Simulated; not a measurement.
# NbRh (P4/mmm): a series of runs

The runs below take NbRh through single point, equation of state, with LDA.

Everything below comes from runs of the program. Logs are shortened: lines on timing, memory, paths and dates and some standing lists are left out, and cuts for length are marked.

### 1 The crystal as given

Symmetry: P4/mmm, No. 123, tetragonal system. The conventional cell has a = 2.842 Å, b = 2.842 Å, c = 3.809 Å, α = 90.00°, β = 90.00°, γ = 90.00°. Around Rh (site symmetry 4/mmm) lie 8 Nb at 2.77 Å and 4 Rh at 2.84 Å. Nb (site symmetry 4/mmm) is surrounded by 8 Rh at 2.77 Å and 4 Nb at 2.84 Å.

### 2 Single point, LDA, 14.46 Å³/atom (volume scaled by 0.94)

The input, input.yaml:

```yaml
crystal:
  lattice:
    - [2.783983721, 0.0, 0.0]
    - [0.0, 2.783983721, 0.0]
    - [0.0, 0.0, 3.7312434881]
  atoms:
    - { symbol: Rh, position: [0.5, 0.5, 0.5] }
    - { symbol: Nb, position: [0.0, 0.0, 0.0] }
kpoints:
  mp_grid: { grid: [9, 9, 7] }
scf:
  occupations: { method: fermi_dirac, width: 0.05 }
hamiltonian:
  xc: lda
  pseudopotentials: { kind: all_electron, lapw: { basis_error: 0.001 } }
output:
  forces: true
  stress: true
  eigenvalues: true
```

Potentials or basis: all-electron LAPW, scalar-relativistic.

Run with:

```
dft run input.yaml --threads 1 --pin off --max-ram 3072MiB --backend cpu --events-out ev --progress --plain --runs-dir out
```

The log of the run:

```text
Warning: RAYON_NUM_THREADS=1 ignored (pool sized by the plan → 1); use --threads N
LAPW: plane waves up to 8.222 Å⁻¹, error target 1.0e-3 eV per atom; small_component_spin mean_spin; Nb in spheres of 1.324 Å, 29 of its electrons in bands, Dirac shells []; Rh in spheres of 1.388 Å, 27 of its electrons in bands, Dirac shells [] (how accurate: hamiltonian.pseudopotentials.lapw.basis_error, Limitations)
Engine: dft, x86_64-unknown-linux-gnu
Pseudopotentials: kind: all_electron
Pseudopotential: Rh, LAPW, valence charge 27, lapw/all_electron/scalar/gaussian/Rh, Koelling and Harmon's equation, gaussian nucleus
Pseudopotential: Nb, LAPW, valence charge 29, lapw/all_electron/scalar/gaussian/Nb, Koelling and Harmon's equation, gaussian nucleus
Functional definition: SPW92
  exchange = slater_x
  correlation = pw_c
Crystal: 2 atoms, lattice volume = 28.919 Å³
Basis set: ecut = 257.5678827847236 eV, 269 PW (Γ), exchange–correlation at level 2
Bands: 34, of which v1, the nominal top of the filled ones, is band 28 counted from 1 (27 counted from 0)
Symmetry: 16 space group operations
Space group: P4/mmm (ITA 123), of the structure as read, at distance tolerance 3.1e-5 Å
k-points: 60 of 567
Non-local potential: Rh, projectors of the file, none
Non-local potential: Nb, projectors of the file, none
Initial density: superposition of atomic densities (chi_scale 0.1, normalization cell, long waves kept (reshape's long-wave potential 0.00 eV rms))
Initial wavefunctions: plane waves of lowest kinetic energy (no species holds an atomic orbital)
Functional: x = slater, c = lda
iter 1 solved again at ethr=8.13e-4 eV; its pass at ethr=1.00e-1 eV (dr2=4.56e-1 eV) is discarded
SCF iter   1: F=—  HF=-233901.194809 eV  |F-HF|=—  |Δ(HF+E_count)|=         —  Δρ=4.46e-2  dr2=4.56e-1  ethr=8.13e-4  ⟨swp⟩=2.3  Hψ=12723  notcnv=0
preconditioner: auto → Kerker (q_TF=auto, 3.046 Å⁻¹)  [metal: Δε(μ)=0.059 eV  Ē_g=16.198 eV  σ=0.050 eV  W_gap=0.28  n_scr=14 (ndim 8)  ℏωp=30.9 eV  f_vac=0.000  D(μ)=1.28/eV (n_scr^D=14)]
SCF iter   2: F=—  HF=-233900.569505 eV  |F-HF|=—  |Δ(HF+E_count)|=   6.25e-1  Δρ=4.65e-2  dr2=1.26e0  ethr=8.13e-4  ⟨swp⟩=2.2  Hψ=6350  notcnv=0
SCF iter   3: F=—  HF=-233900.314644 eV  |F-HF|=—  |Δ(HF+E_count)|=   2.55e-1  Δρ=1.78e-2  dr2=9.14e-2  ethr=8.13e-4  ⟨swp⟩=2.0  Hψ=5818  notcnv=0
SCF iter   4: F=—  HF=-233900.220067 eV  |F-HF|=—  |Δ(HF+E_count)|=   9.46e-2  Δρ=1.12e-2  dr2=3.27e-2  ethr=1.63e-4  ⟨swp⟩=2.0  Hψ=5874  notcnv=0
SCF iter   5: F=—  HF=-233900.201099 eV  |F-HF|=—  |Δ(HF+E_count)|=         —  Δρ=4.04e-3  dr2=4.36e-3  ethr=5.83e-5  ⟨swp⟩=2.0  Hψ=5942  notcnv=0
the basis was enlarged: its passes take 883.9 KiB over the memory plan, 1 of 1 planned eigensolver slots
iter 6 solved again at ethr=7.52e-7 eV; its pass at ethr=7.78e-6 eV (dr2=4.21e-4 eV) is discarded
SCF iter   6: F=—  HF=-233900.198082 eV  |F-HF|=—  |Δ(HF+E_count)|=   3.02e-3  Δρ=1.05e-3  dr2=4.21e-4  ethr=7.52e-7  ⟨swp⟩=2.0  Hψ=10174  notcnv=0
SCF iter   7: F=—  HF=-233900.198079 eV  |F-HF|=—  |Δ(HF+E_count)|=   2.53e-6  Δρ=4.82e-4  dr2=1.58e-4  ethr=7.52e-7  ⟨swp⟩=2.0  Hψ=6017  notcnv=0
SCF iter   8: F=—  HF=-233900.198060 eV  |F-HF|=—  |Δ(HF+E_count)|=   1.91e-5  Δρ=2.00e-4  dr2=2.90e-5  ethr=2.82e-7  ⟨swp⟩=2.0  Hψ=6017  notcnv=0
SCF iter   9: F=—  HF=-233900.198053 eV  |F-HF|=—  |Δ(HF+E_count)|=   6.72e-6  Δρ=3.77e-5  dr2=5.30e-7  ethr=5.18e-8  ⟨swp⟩=2.0  Hψ=6017  notcnv=0
SCF iter  10: F=—  HF=-233900.198053 eV  |F-HF|=—  |Δ(HF+E_count)|=   2.53e-7  Δρ=1.68e-5  dr2=1.01e-7  ethr=9.46e-10  ⟨swp⟩=2.0  Hψ=6017  notcnv=0
SCF iter  11: F=-233900.198053 eV  HF=-233900.198053 eV  |F-HF|=2.12e-8  |Δ(HF+E_count)|=   2.56e-8  Δρ=4.15e-6  dr2=5.84e-9  ethr=1.80e-10  ⟨swp⟩=2.1  Hψ=6024  notcnv=0
SCF 1 converged in 11 iterations: F = -233900.198053 eV  dr2 = 5.84e-9
SCF converged after 11 iterations
Free energy (F): -233900.198053 eV
Harris-Foulkes:  -233900.198053 eV  (|F-HF|=2.12e-8)
Internal energy: -233900.186602 eV  (E = F + TS)
E sigma→0 (E₀):  -233900.192327 eV
Entropy (-TS):   -0.011451 eV (-5.726 meV/atom)
Fermi energy:    24.314153 eV
--- Per-component energies (eV) ---
  E_band       = -6355.238744
  E_kinetic    = 242855.126998
  E_xc         = -6786.612795
  E_electrostatic = -469968.700805  (all electrons and nuclei)
  E_smearing   = -0.011451  (= −TS)
  E_closure    = 0.000000  (closes the sum)
  E_atoms      = -233879.386290  (free atoms, spherical and without spin; not in F)
  Σ components = -233900.198053   (vs F -233900.198053, Δ=0.00e0)
  Basis errors (estimates in eV, not in F): energy 2.2e-4 per atom: plane waves 1.8e-4 (9.2e-5 summed), levels above the bands 4.3e-98, relativity 6.1e-9, radial functions 4.0e-5, core shells 1.2e-6; eigenvalues (radial functions only) 2.8e-6; not estimated: angular momenta, meshes, grids; target (lapw.basis_error) 1.0e-3; muffin-tin radii Nb 1.324 Å, Rh 1.388 Å
--- Forces (eV/Å), atoms counted from 1 ---
  atom   1  Rh     0.00000000    -0.00000000    -0.00000000
  atom   2  Nb    -0.00000000     0.00000000     0.00000000
  max |Σ_I F_I| component: 1.58e-30 eV/Å
--- Stress (GPa, compression-positive) ---
        8.625304      -0.000000       0.000000
       -0.000000       8.625304      -0.000000
        0.000000      -0.000000      14.111670
  P = ⅓ Tr σ = 10.4541 GPa (104.541 kbar)
--- Band table (eV; the first three rows and the last of 60) ---
  k-point 0: bands = ["-317.9405", "-317.9378", "-317.9378", "-272.5347", "-272.5062", "-272.5062", "-272.5002", "-272.4521", "-168.2011", "-168.1952", "-168.1890", "-168.1890", "-168.1761", "-54.1051", "-30.2778", "-22.1514", "-21.9162", "-21.9162", "-6.4203", "-5.8012", "-5.8012", "16.9516", "18.3255", "18.8153", "21.8419", "21.8419", "23.2784", "23.5822", "25.6313", "28.8688", "28.8688", "29.0829", "29.1441", "36.7260"]
  k-point 1: bands = ["-317.9405", "-317.9378", "-317.9378", "-272.5347", "-272.5062", "-272.5062", "-272.5002", "-272.4521", "-168.2011", "-168.1952", "-168.1890", "-168.1890", "-168.1761", "-54.1050", "-30.2795", "-22.1473", "-21.9159", "-21.9159", "-6.4466", "-5.8033", "-5.8033", "17.2735", "18.5271", "18.9427", "21.9638", "21.9638", "23.0085", "23.6160", "25.2818", "28.3315", "28.3315", "28.3865", "29.0033", "37.6088"]
  k-point 2: bands = ["-317.9405", "-317.9378", "-317.9378", "-272.5347", "-272.5062", "-272.5062", "-272.5002", "-272.4521", "-168.2011", "-168.1952", "-168.1890", "-168.1890", "-168.1761", "-54.1047", "-30.2833", "-22.1381", "-21.9150", "-21.9150", "-6.5053", "-5.8080", "-5.8080", "18.1378", "19.0591", "19.2924", "22.2841", "22.2841", "22.3590", "23.6948", "24.2808", "26.9089", "27.2711", "27.2711", "28.8235", "39.6859"]
  k-point 59: bands = ["-317.9405", "-317.9378", "-317.9378", "-272.5347", "-272.5062", "-272.5062", "-272.5002", "-272.4521", "-168.2011", "-168.1952", "-168.1890", "-168.1890", "-168.1761", "-54.0560", "-29.9932", "-22.1642", "-22.1633", "-22.0945", "-6.8227", "-6.8223", "-6.2603", "19.8594", "20.2638", "20.6844", "20.8166", "22.3311", "22.4374", "23.2159", "24.9878", "27.2919", "30.2622", "33.2813", "34.1016", "35.2755"]
```

It took 20 s on 1 thread of AMD EPYC 7R43 (Zen 3), shared host; peak memory 0.41 GiB.

What came out:

* Free energy: -233900.1981 eV
* Pressure: 10.5 GPa
* Band gap on the k mesh: none (metal or under the smearing width)

### 3 Single point, LDA, 14.77 Å³/atom (volume scaled by 0.96)

input.yaml, as its differences from that of step 2:

```diff
@@ -2,5 +2,5 @@
   lattice:
-    - [2.783983721, 0.0, 0.0]
-    - [0.0, 2.783983721, 0.0]
-    - [0.0, 0.0, 3.7312434881]
+    - [2.8035898861, 0.0, 0.0]
+    - [0.0, 2.8035898861, 0.0]
+    - [0.0, 0.0, 3.7575207164]
   atoms:
```

Potentials or basis: all-electron LAPW, scalar-relativistic.

Run with:

```
dft run input.yaml --threads 1 --pin off --max-ram 3072MiB --backend cpu --events-out ev --progress --plain --runs-dir out
```

Wall time 20 s (1 thread of AMD EPYC 7R43 (Zen 3), shared host); peak memory 0.43 GiB.

Results (log left out):

```
Free energy            : -233900.2263 eV
Pressure               : 4.4 GPa
Band gap on the k mesh : none (metal or under the smearing width)
```

### 4 Single point, LDA, 15.07 Å³/atom (volume scaled by 0.98)

input.yaml, as its differences from that of step 3:

```diff
@@ -2,5 +2,5 @@
   lattice:
-    - [2.8035898861, 0.0, 0.0]
-    - [0.0, 2.8035898861, 0.0]
-    - [0.0, 0.0, 3.7575207164]
+    - [2.8229255998, 0.0, 0.0]
+    - [0.0, 2.8229255998, 0.0]
+    - [0.0, 0.0, 3.7834354713]
   atoms:
```

Run with:

```
dft run input.yaml --threads 1 --pin off --max-ram 3072MiB --backend cpu --events-out ev --progress --plain --runs-dir out
```

It took 19 s on 1 thread of AMD EPYC 7R43 (Zen 3), shared host; peak memory 0.41 GiB.

Results (log left out):

```yaml
Free_energy: -233900.2323 eV
Pressure: -1.1 GPa
Band_gap_on_the_k_mesh: none (metal or under the smearing width)
```

### 5 Single point, LDA, 15.38 Å³/atom

input.yaml, as its differences from that of step 4:

```diff
@@ -2,5 +2,5 @@
   lattice:
-    - [2.8229255998, 0.0, 0.0]
-    - [0.0, 2.8229255998, 0.0]
-    - [0.0, 0.0, 3.7834354713]
+    - [2.842, 0.0, 0.0]
+    - [0.0, 2.842, 0.0]
+    - [0.0, 0.0, 3.809]
   atoms:
```

Run with:

```
dft run input.yaml --threads 1 --pin off --max-ram 3072MiB --backend cpu --events-out ev --progress --plain --runs-dir out
```

Run time: 19 s. Hardware: 1 thread of AMD EPYC 7R43 (Zen 3), shared host; peak memory 0.42 GiB.

The run converged. Its results:

* Free energy: -233900.2186 eV
* Pressure: -6.0 GPa
* Band gap on the k mesh: none (metal or under the smearing width)

### 6 Single point, LDA, 15.69 Å³/atom (volume scaled by 1.02)

input.yaml, as its differences from that of step 5:

```diff
@@ -2,5 +2,5 @@
   lattice:
-    - [2.842, 0.0, 0.0]
-    - [0.0, 2.842, 0.0]
-    - [0.0, 0.0, 3.809]
+    - [2.8608217406, 0.0, 0.0]
+    - [0.0, 2.8608217406, 0.0]
+    - [0.0, 0.0, 3.8342259007]
   atoms:
```

Potentials or basis: all-electron LAPW, scalar-relativistic.

Run with:

```
dft run input.yaml --threads 1 --pin off --max-ram 3072MiB --backend cpu --events-out ev --progress --plain --runs-dir out
```

It took 19 s on 1 thread of AMD EPYC 7R43 (Zen 3), shared host; peak memory 0.43 GiB.

Results (log left out):

* Free energy: -233900.1870 eV
* Pressure: -10.4 GPa
* Band gap on the k mesh: none (metal or under the smearing width)

### 7 Single point, LDA, 16.00 Å³/atom (volume scaled by 1.04)

input.yaml, as its differences from that of step 6:

```diff
@@ -2,5 +2,5 @@
   lattice:
-    - [2.8608217406, 0.0, 0.0]
-    - [0.0, 2.8608217406, 0.0]
-    - [0.0, 0.0, 3.8342259007]
+    - [2.8793990257, 0.0, 0.0]
+    - [0.0, 2.8793990257, 0.0]
+    - [0.0, 0.0, 3.8591241692]
   atoms:
```

Run with:

```
dft run input.yaml --threads 1 --pin off --max-ram 3072MiB --backend cpu --events-out ev --progress --plain --runs-dir out
```

Wall time 17 s (1 thread of AMD EPYC 7R43 (Zen 3), shared host); peak memory 0.43 GiB.

The run converged. Its results:

| Property | Result |
| --- | --- |
| Free energy | -233900.1396 eV |
| Pressure | -14.3 GPa |
| Band gap on the k mesh | none (metal or under the smearing width) |

### 8 Single point, LDA, 16.31 Å³/atom (volume scaled by 1.06)

input.yaml, as its differences from that of step 7:

```diff
@@ -2,5 +2,5 @@
   lattice:
-    - [2.8793990257, 0.0, 0.0]
-    - [0.0, 2.8793990257, 0.0]
-    - [0.0, 0.0, 3.8591241692]
+    - [2.8977396413, 0.0, 0.0]
+    - [0.0, 2.8977396413, 0.0]
+    - [0.0, 0.0, 3.8837052406]
   atoms:
```

Run with:

```
dft run input.yaml --threads 1 --pin off --max-ram 3072MiB --backend cpu --events-out ev --progress --plain --runs-dir out
```

It took 19 s on 1 thread of AMD EPYC 7R43 (Zen 3), shared host; peak memory 0.42 GiB.

The run converged. Its results:

| Item | Value |
| --- | --- |
| Free energy | -233900.0780 eV |
| Pressure | -17.8 GPa |
| Band gap on the k mesh | none (metal or under the smearing width) |

### 9 Equation of state, LDA

Potentials or basis: all-electron LAPW, scalar-relativistic.

This step only gathers the single runs of the series.

What came out:

* Equilibrium volume: 15.01 Å³/atom
* Bulk modulus at fixed shape and positions: 258 GPa
* Pressure derivative of the bulk modulus: 4.4

Energy against volume, from the lowest point:
| volume (Å³/atom) | energy (meV/atom) |
| --- | --- |
| 14.460 | 17.14 |
| 14.767 | 3.03 |
| 15.075 | 0.00 |
| 15.383 | 6.89 |
| 15.690 | 22.66 |
| 15.998 | 46.36 |
| 16.306 | 77.17 |

Caveat: the cell was scaled at fixed shape and fractional positions, which overstates the stiffness of a crystal with free parameters, most of all of layers and chains.
